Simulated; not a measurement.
**One structure, 3 elements: TlCl, TlBr, TlI**

Plane-wave DFT with scalar-relativistic PAW potentials, cutoff 500 eV, Γ-centred meshes chosen by cell and gap, Gaussian smearing with energies taken to zero width. Every cell was relaxed (cell and atoms) in a run of its own, within the symmetry of its start. Functional: r2SCAN.

All members share space group Pm-3m and the same sites; only the element on one set of sites changes (Cl, Br, I). Members needn't be the stable form of their composition. Energies over the elements, where given, are against the elements' standard states in the same functional (H₂, N₂, O₂ and halogens uncorrected, Hg as a solid). The first member:

Space group Pm-3m (No. 221). a = 3.837 Å, b = 3.837 Å, c = 3.837 Å, α = 90.00°, β = 90.00°, γ = 90.00°
```tsv
atom	site	symmetry	x	y	z
Tl	1a	m-3m	0.0000	0.0000	0.0000
Cl	1b	m-3m	0.5000	0.5000	0.5000
```

Task: How do size, gap and binding change down the group?

Result:
```csv
compound,V (Å³/atom),a (Å),gap on mesh (eV),energy over elements (eV/atom)
TlCl,28.25,3.837,2.50,-1.176
TlBr,31.91,3.996,2.33,-0.971
TlI,38.25,4.245,2.07,-0.736
```

Over the series the volume grows at each step down the group; the gap narrows; binding against the elements weakens. Less electronegative, larger anions gain less from charge transfer and lattice energy, in line with the weaker binding.

Spin-orbit coupling is left out, which matters for the bands of heavy elements. For Tl, Pb and Bi spin-orbit coupling shifts energies too.

Run times: 7 timed runs behind this (inputs of 2 to 4 atoms) needed 6.2 to 39 s of wall time each (median 21 s), on one thread of Arm Neoverse V1 or Intel Xeon 6975P-C (Granite Rapids), where recorded. Some hosts were shared with other jobs. The program was a development build.
